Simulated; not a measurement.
Crystal: ZrTiN2.

```xyz
4
Lattice="3.1587 0.0000 0.0000 0.0000 3.1587 0.0000 0.0000 0.0000 4.4597" Properties=species:S:1:pos:R:3 pbc="T T T"
Zr    0.0000    0.0000    0.0000
Ti    1.5794    1.5794    2.2298
N     1.5794    1.5794    0.0000
N     0.0000    0.0000    2.2298
```

The cell comes from a database or a generator and needn't be the stable form of this composition.

Base run:

| Property | Result |
| --- | --- |
| Program | unnamed code |
| Functional | PBEsol |
| Potentials or basis | built-in PAW |
| Cutoff | 420 eV |
| Density cutoff | 1680 eV |
| k mesh | 8 × 8 × 6 |
| Occupations | fermi-dirac, width 0.05 eV |
| Spin | no spin polarisation |
| Hubbard terms | Ti d U = 5 eV, Zr d U = 5 eV |

Its results: band gap on the k mesh none (metal or under the smearing width); pressure -2.9 GPa.

**Question.** After a change of settings the same cell gave: band gap on the k mesh none (metal or under the smearing width); pressure -6.1 GPa. Which change was it?
A. functional from PBEsol to r2SCAN; cutoff from 420 eV to 500 eV; density cutoff from 1680 eV to 2000 eV; hubbard terms from Ti d U = 5 eV, Zr d U = 5 eV to none; hubbard projectors from ortho-atomic (the default) to none
B. hubbard terms from Ti d U = 5 eV, Zr d U = 5 eV to Ti d U = 6 eV, Zr d U = 6 eV
C. hubbard terms from Ti d U = 5 eV, Zr d U = 5 eV to Ti d U = 3 eV, Zr d U = 3 eV
D. functional from PBEsol to LDA; hubbard terms from Ti d U = 5 eV, Zr d U = 5 eV to none; hubbard projectors from ortho-atomic (the default) to none

**Answer.** C.

Caveats: U without spin polarisation on a metal has little footing; the PAW data sets come from PBE, with cores solved anew for the run's functional, which leaves a small shift of forces and pressure; the density of states is complete only up to the lowest level of the last band computed.

Not every run made on this cell is shown here.

Run times: 10 timed runs behind this (inputs of 4 atoms) needed 2.4 to 9.3 s of wall time each (median 3 s), on 2 threads of various AMD EPYC and Arm Neoverse processors. Of these: PBEsol band structure, 2.4 s; LDA band structure, 5.3 s; r2SCAN band structure, 9.3 s. Launch command: `dft run input.yaml --threads 2 --pin off --max-ram 5632MiB --backend cpu --events-out ev --progress --plain --runs-dir out`. This isn't a like-for-like benchmark. The hosts were shared, so the times are rough. The program was a development build.
